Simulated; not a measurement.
Runs of the program on MgO. Symmetry: Fm-3m, No. 225, cubic system. Conventional cell: a = 4.194 Å, b = 4.194 Å, c = 4.194 Å, α = 90.00°, β = 90.00°, γ = 90.00°. Around Mg (site symmetry m-3m) lie 6 O at 2.10 Å. O (site symmetry m-3m) is surrounded by 6 Mg at 2.10 Å. The cell is a database's computed one.

| level | gap on the mesh (eV) | pressure (GPa) | relaxed volume (Å³/atom) |
| --- | --- | --- | --- |
| r2SCAN+D3(BJ)+ATM | 5.78 | 0.0 | 9.20 |
| r2SCAN+D4 | (a) | 0.0 | 9.22 |
| r2SCAN+D3(BJ) | 5.84 | 0.0 | (c) |
| r2SCAN | (b) | 0.0 | 9.29 |

Alike in all rows: task relaxation of cell and atoms; potentials or basis all-electron LAPW, scalar-relativistic; no spin polarisation; cell relaxed; k mesh 11 × 11 × 11; smearing fermi-dirac 0.05 eV; basis error allowed 0.001 eV/atom.

Problem. Estimate the missing entries.

Solution. (a) 5.76; (b) 5.69; (c) 9.15.

Caveats: an odd mesh through Γ misses points on the zone boundary, where band edges often lie; the dispersion damping was fitted for another functional or another form of the correction (some runs).

Run times: 4 timed runs behind this (inputs of 2 atoms) took 22 to 29 s of wall time each, on one thread of Arm Neoverse N1. For example: r2SCAN+D4 cell relaxation, 22 s; r2SCAN+D3(BJ) cell relaxation, 24 s. The times give a sense of scale, and aren't a controlled comparison. The hosts were shared, and the program was a development build.
